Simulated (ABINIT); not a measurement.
# Se (P3_221) in ABINIT: equation of state

Aim: energy against volume of Se in PBE, for its equilibrium volume and stiffness.

All numbers are computed with ABINIT 10.8.3 (patched build); they aren't measurements. Logs are shortened: lines on timing, memory, paths and dates and some standing lists are left out, and cuts for length are marked. The log counts tension as positive stress, the text compression.

### Step 1. The crystal as given

The structure is trigonal, space group P3_221 (No. 154). The conventional cell has a = 4.355 Å, b = 4.355 Å, c = 4.949 Å, α = 90.00°, β = 90.00°, γ = 120.00°. Se (site symmetry 2) is surrounded by 2 Se at 2.32 Å.

### Step 2. Equation of state, PBE

Input file run.abi:

```
# Datasets: one volume each
ndtset 7
getwfk -1
scalecart1 3*0.9795861087
scalecart2 3*0.9864848297
scalecart3 3*0.9932883884
scalecart4 3*1.0000000000
scalecart5 3*1.0066227096
scalecart6 3*1.0131594038
scalecart7 3*1.0196128224

# Pseudopotentials
pp_dirpath "./"
pseudos "Se.GGA_PBE-JTH.xml"

# Structure
acell 3*1.0 Angstrom
rprim
     4.3551700000     0.0000000000     0.0000000000
    -2.1775850000     3.7716878578     0.0000000000
     0.0000000000     0.0000000000     4.9494500000
ntypat 1
znucl 34
natom 3
typat 1 1 1
xred
     0.7830000000     0.7830000000     0.5000000000
     0.0000000000     0.2170000000     0.8333333333
     0.2170000000     0.0000000000     0.1666666667

# Plane-wave basis
ecut 15.0
pawecutdg 30.0

# k points
kptopt 1
ngkpt 7 7 6
nshiftk 1
shiftk 0.0 0.0 0.0

# Exchange and correlation
ixc 11

# Bands and occupations
nband 13
occopt 3
tsmear 0.00183747

# SCF cycle
nstep 100
tolvrs 1.0e-9

# Output
iomode 3
prtwf 1
prtden 0
prteig 0
prtebands 0
enunit 2
```

Potentials or basis: JTH PAW PBE v2.0.

Started as:

```console
> abinit run.abi > log 2>&1
```

run.abo:

```text
.Version 10.8.3 of ABINIT
 DATASET    1 : space group P3_2 2 1 (#154); Bravais hP (primitive hexag.)
================================================================================
 Values of the parameters that define the memory need for DATASET  1.
     intxc =       0    ionmov =       0      iscf =      17    lmnmax =       8
     lnmax =       4     mgfft =      32  mpssoang =       2    mqgrid =    3001
     natom =       3  nloc_mem =       2    nspden =       1   nspinor =       1
    nsppol =       1      nsym =       6    n1xccc =       1    ntypat =       1
    occopt =       3   xclevel =       2
       mpw =        1445          nfft =       28800          nkpt =          40
 PAW method is used; the additional fine FFT grid is defined by:
   mgfftf=        48    nfftf =     76800
================================================================================
================================================================================
[... 71 lines left out ...]
 DATASET    7 : space group P3_2 2 1 (#154); Bravais hP (primitive hexag.)
================================================================================
 Values of the parameters that define the memory need for DATASET  7.
     intxc =       0    ionmov =       0      iscf =      17    lmnmax =       8
     lnmax =       4     mgfft =      36  mpssoang =       2    mqgrid =    3001
     natom =       3  nloc_mem =       2    nspden =       1   nspinor =       1
    nsppol =       1      nsym =       6    n1xccc =       1    ntypat =       1
    occopt =       3   xclevel =       2
       mpw =        1632          nfft =       32400          nkpt =          40
 PAW method is used; the additional fine FFT grid is defined by:
   mgfftf=        48    nfftf =     97200
================================================================================
================================================================================

--------------------------------------------------------------------------------
------------- Echo of variables that govern the present computation ------------
--------------------------------------------------------------------------------
 -outvars: echo values of preprocessed input variables --------
            acell      1.8897261259E+00  1.8897261259E+00  1.8897261259E+00 Bohr
              amu      7.89600000E+01
             ecut      1.50000000E+01 Hartree
           enunit           2
           getwfk          -1
              ixc          11
           jdtset        1    2    3    4    5    6    7
         kptrlatt        7    0    0      0    7    0      0    0    6
          kptrlen1     5.49730302E+01
          kptrlen2     5.53601770E+01
          kptrlen3     5.57419834E+01
          kptrlen4     5.61186298E+01
          kptrlen5     5.64902872E+01
          kptrlen6     5.68571176E+01
          kptrlen7     5.72192746E+01
            natom           3
            nband          13
           ndtset           7
            ngfft1         30      30      32
            ngfft2         30      30      36
            ngfft3         30      30      36
            ngfft4         30      30      36
            ngfft5         30      30      36
            ngfft6         30      30      36
            ngfft7         30      30      36
          ngfftdg1         40      40      48
          ngfftdg2         45      45      48
          ngfftdg3         45      45      48
          ngfftdg4         45      45      48
          ngfftdg5         45      45      48
          ngfftdg6         45      45      48
          ngfftdg7         45      45      48
             nkpt          40
            nstep         100
             nsym           6
           ntypat           1
           occopt           3
        pawecutdg      3.00000000E+01 Hartree
         pawxcdev           0
           prtden           0
        prtebands           0
           prteig           0
            rprim1     4.2662640330E+00  0.0000000000E+00  0.0000000000E+00
                      -2.1331320165E+00  3.6946930319E+00  0.0000000000E+00
                       0.0000000000E+00  0.0000000000E+00  4.8484124657E+00
            rprim2     4.2963091358E+00  0.0000000000E+00  0.0000000000E+00
                      -2.1481545679E+00  3.7207128541E+00  0.0000000000E+00
                       0.0000000000E+00  0.0000000000E+00  4.8825573404E+00
            rprim3     4.3259397905E+00  0.0000000000E+00  0.0000000000E+00
                      -2.1629698953E+00  3.7463737538E+00  0.0000000000E+00
                       0.0000000000E+00  0.0000000000E+00  4.9162312140E+00
            rprim4     4.3551700000E+00  0.0000000000E+00  0.0000000000E+00
                      -2.1775850000E+00  3.7716878578E+00  0.0000000000E+00
                       0.0000000000E+00  0.0000000000E+00  4.9494500000E+00
            rprim5     4.3840130262E+00  0.0000000000E+00  0.0000000000E+00
                      -2.1920065131E+00  3.7966666512E+00  0.0000000000E+00
                       0.0000000000E+00  0.0000000000E+00  4.9822287700E+00
            rprim6     4.4124814406E+00  0.0000000000E+00  0.0000000000E+00
                      -2.2062407203E+00  3.8213210213E+00  0.0000000000E+00
                       0.0000000000E+00  0.0000000000E+00  5.0145818111E+00
            rprim7     4.4405871757E+00  0.0000000000E+00  0.0000000000E+00
                      -2.2202935879E+00  3.8456613019E+00  0.0000000000E+00
                       0.0000000000E+00  0.0000000000E+00  5.0465226838E+00
          spgroup         154
           tolvrs      1.00000000E-09
           tsmear      1.83747000E-03 Hartree
            typat      1  1  1
           useylm           1
           xangst1     1.6702423689E+00  2.8929446439E+00  2.4242062329E+00
                      -4.6288964758E-01  8.0174838791E-01  4.0403437214E+00
                       9.2577929517E-01  0.0000000000E+00  8.0806874428E-01
           xangst2     1.6820050267E+00  2.9133181647E+00  2.4412786702E+00
                      -4.6614954123E-01  8.0739468934E-01  4.0687977836E+00
                       9.3229908246E-01  0.0000000000E+00  8.1375955673E-01
           xangst3     1.6936054280E+00  2.9334106492E+00  2.4581156070E+00
                      -4.6936446727E-01  8.1296310458E-01  4.0968593450E+00
                       9.3872893454E-01  0.0000000000E+00  8.1937186899E-01
           xangst4     1.7050490550E+00  2.9532315927E+00  2.4747250000E+00
                      -4.7253594500E-01  8.1845626514E-01  4.1245416667E+00
                       9.4507189000E-01 -1.3958049005E-16  8.2490833333E-01
           xangst5     1.7163410997E+00  2.9727899879E+00  2.4911143850E+00
                      -4.7566541334E-01  8.2387666331E-01  4.1518573084E+00
                       9.5133082668E-01 -1.4050489110E-16  8.3037146167E-01
           xangst6     1.7274864840E+00  2.9920943597E+00  2.5072909056E+00
                      -4.7875423631E-01  8.2922666163E-01  4.1788181759E+00
[... 10 lines left out ...]
            xcart3     3.2004504242E+00  5.5433427419E+00  4.6451652830E+00
                      -8.8697029637E-01  1.5362776181E+00  7.7419421384E+00
                       1.7739405927E+00  0.0000000000E+00  1.5483884277E+00
            xcart4     3.2220757452E+00  5.5807988965E+00  4.6765524869E+00
                      -8.9296352070E-01  1.5466581872E+00  7.7942541449E+00
                       1.7859270414E+00 -2.6376889871E-16  1.5588508290E+00
            xcart5     3.2434146172E+00  5.6177589069E+00  4.7075239360E+00
                      -8.9887735878E-01  1.5569012552E+00  7.8458732266E+00
                       1.7977547176E+00 -2.6551576353E-16  1.5691746453E+00
            xcart6     3.2644763410E+00  5.6542388827E+00  4.7380931295E+00
                      -9.0471438824E-01  1.5670112868E+00  7.8968218825E+00
                       1.8094287765E+00 -5.3447988032E-16  1.5793643765E+00
            xcart7     3.2852697445E+00  5.6902541141E+00  4.7682728803E+00
                      -9.1047705564E-01  1.5769925195E+00  7.9471214672E+00
                       1.8209541113E+00  0.0000000000E+00  1.5894242934E+00
             xred      7.8300000000E-01  7.8300000000E-01  5.0000000000E-01
                       7.6018894088E-18  2.1700000000E-01  8.3333333333E-01
                       2.1700000000E-01  0.0000000000E+00  1.6666666667E-01
            znucl       34.00000

================================================================================

 chkinp: Checking input parameters for consistency, jdtset=   1.

 chkinp: Checking input parameters for consistency, jdtset=   2.
[... 40 lines left out ...]
 getcut: wavevector=  0.0000  0.0000  0.0000  ngfft=  40  40  48
         ecut(hartree)=     30.000   => boxcut(ratio)=   2.01228

--- Pseudopotential description ------------------------------------------------
- pspini: atom type   1  psp file is ./Se.GGA_PBE-JTH.xml
 Pseudopotential format is: paw10
 basis_size (lnmax)=  4 (lmn_size=  8), orbitals=   0   0   1   1
 Spheres core radius: rc_sph= 2.21132333
 Shapefunction is BESSEL type: shapef(r,l)=aa(1,l)*jl(q(1,l)*r)+aa(2,l)*jl(q(2,l)*r)
 Radius for shape functions =  2.00656599
 Compensation charge density is not taken into account in XC energy/potential

   1.68451029E+03                                ecore*ucvol(ha*bohr**3)
--------------------------------------------------------------------------------

================================================================================

--- !BeginCycle
iteration_state: {dtset: 1, }
solver: {iscf: 17, nstep: 100, nline: 4, wfoptalg: 10, }
tolerances: {tolvrs: 1.00E-09, }
...
[... 1343 lines left out ...]
-Cartesian components of stress tensor (GPa)         [Pressure=  1.8411E+00 GPa]
- sigma(1 1)= -1.65104430E+00  sigma(3 2)=  0.00000000E+00
- sigma(2 2)= -1.65104430E+00  sigma(3 1)=  0.00000000E+00
- sigma(3 3)= -2.22121707E+00  sigma(2 1)=  0.00000000E+00

== END DATASET(S) ==============================================================
================================================================================

 -outvars: echo values of variables after computation  --------
            acell      1.8897261259E+00  1.8897261259E+00  1.8897261259E+00 Bohr
           etotal1    -2.8720940893E+01
           etotal2    -2.8724517751E+01
           etotal3    -2.8727449627E+01
           etotal4    -2.8729808740E+01
           etotal5    -2.8731645909E+01
           etotal6    -2.8732999252E+01
           etotal7    -2.8733928912E+01
            fcart1    -1.9518518346E-02 -3.3807065465E-02  7.8369926830E-29
                      -1.9518518346E-02  3.3807065465E-02  7.8369926830E-29
                       3.9037036693E-02 -8.6591471836E-19 -1.5673985366E-28
            fcart2    -1.6618146406E-02 -2.8783473902E-02 -0.0000000000E+00
                      -1.6618146406E-02  2.8783473902E-02 -0.0000000000E+00
                       3.3236292811E-02 -2.8626680843E-19 -0.0000000000E+00
            fcart3    -1.3912060173E-02 -2.4096395058E-02  1.8114568179E-30
                      -1.3912060173E-02  2.4096395058E-02 -3.6229136359E-30
                       2.7824120346E-02  7.7347666283E-19  1.8114568179E-30
            fcart4    -1.1397148465E-02 -1.9740440203E-02 -0.0000000000E+00
[... 52 lines left out ...]
           xangst3     1.6936054280E+00  2.9334106492E+00  2.4581156070E+00
                      -4.6936446727E-01  8.1296310458E-01  4.0968593450E+00
                       9.3872893454E-01  0.0000000000E+00  8.1937186899E-01
           xangst4     1.7050490550E+00  2.9532315927E+00  2.4747250000E+00
                      -4.7253594500E-01  8.1845626514E-01  4.1245416667E+00
                       9.4507189000E-01 -1.3958049005E-16  8.2490833333E-01
           xangst5     1.7163410997E+00  2.9727899879E+00  2.4911143850E+00
                      -4.7566541334E-01  8.2387666331E-01  4.1518573084E+00
                       9.5133082668E-01 -1.4050489110E-16  8.3037146167E-01
           xangst6     1.7274864840E+00  2.9920943597E+00  2.5072909056E+00
                      -4.7875423631E-01  8.2922666163E-01  4.1788181759E+00
                       9.5750847262E-01 -2.8283457216E-16  8.3576363519E-01
           xangst7     1.7384898793E+00  3.0111527994E+00  2.5232613419E+00
                      -4.8180370857E-01  8.3450850251E-01  4.2054355699E+00
                       9.6360741713E-01  0.0000000000E+00  8.4108711397E-01
             xred      7.8300000000E-01  7.8300000000E-01  5.0000000000E-01
                       7.6018894088E-18  2.1700000000E-01  8.3333333333E-01
                       2.1700000000E-01  0.0000000000E+00  1.6666666667E-01
 Calculation completed.
```

Run time: 2.4 min. Hardware: 1 thread of Arm Neoverse V2, shared host; peak memory 0.15 GiB.

What came out:

```yaml
Equilibrium_volume: "29.83 Å³/atom (rough: see the caveat)"
Bulk_modulus_at_fixed_shape_and_positions: 48 GPa (rough)
```

Energy against volume, from the lowest point:
| volume (Å³/atom) | energy (meV/atom) |
| --- | --- |
| 25.474 | 117.81 |
| 26.016 | 85.36 |
| 26.558 | 58.77 |
| 27.100 | 37.37 |
| 27.642 | 20.71 |
| 28.184 | 8.43 |
| 28.726 | 0.00 |

Caveat: pressures at fixed basis lie under the slope of the energies; the minimum lies near or beyond the end of the volumes run; the cell was scaled at fixed shape and fractional positions, which overstates the stiffness of a crystal with free parameters, most of all of layers and chains; the atomic spheres overlap.
